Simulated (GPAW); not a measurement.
Write an ASE script for GPAW 26.7.0 that does the following.

```yaml
Task: single point
Functional: PBE
Potentials_or_basis: GPAW PAW data sets (gpaw-data 1.2.1)
Cutoff: 600 eV
Basis: pw
k_mesh: 8 × 8 × 8
Occupations: fermi-dirac, width 0.05 eV
Spin: no spin polarisation
Maxiter: 150
```

SnSb (Stistaite):

```
Sb Sn
1.0
     2.15341    1.24327    3.57375
    -2.15341    1.24327    3.57375
     0.00000   -2.48655    3.57375
Sb Sn
1 1
Cartesian
  0.0000 0.0000 5.3606
  0.0000 0.0000 0.0000
```

The input as run:

run.py

```python
from ase import Atoms
from ase.dft.bandgap import bandgap
from ase.io import write
from ase.units import GPa
from gpaw import GPAW, PW

atoms = Atoms(['Sb', 'Sn'],
              cell=[[2.1534146819, 1.2432745463, 3.5737473948],
                    [-2.1534146819, 1.2432745463, 3.5737473948],
                    [0.0, -2.4865490925, 3.5737473948]],
              scaled_positions=[[0.5, 0.5, 0.5],
                                [0.0, 0.0, 0.0]],
              pbc=True)

calc = GPAW(mode=PW(600),
            xc='PBE',
            kpts={'size': (8, 8, 8), 'gamma': True},
            occupations={'name': 'fermi-dirac', 'width': 0.05},
            nbands=25,
            convergence={'density': 1e-05, 'energy': 1e-05},
            maxiter=150,
            txt='gpaw.txt')
atoms.calc = calc
energy = atoms.get_potential_energy()
forces = atoms.get_forces()
stress = atoms.get_stress()
calc.write('gs.gpw')
write('result.traj', atoms)
print(f'Energy: {energy:.6f} eV')
print('Forces (eV/A):')
print(forces.round(4))
print('Stress (GPa):', (stress / GPa).round(3))
print('Fermi level:', round(calc.get_fermi_level(), 4), 'eV')
print(f'Gap: {bandgap(calc)[0]:.4f} eV, direct: {bandgap(calc, direct=True)[0]:.4f} eV')
```

Potentials or basis: GPAW PAW data sets (gpaw-data 1.2.1), pw.

Command:

```console
$ OMP_NUM_THREADS=1 python run.py
```

It gave:

The pressure is 1.5 GPa and the band gap on the k mesh is none (metal or under the smearing width).

Wall time 53 s on 1 thread of Arm Neoverse V1 (shared host), peak memory 0.22 GiB.
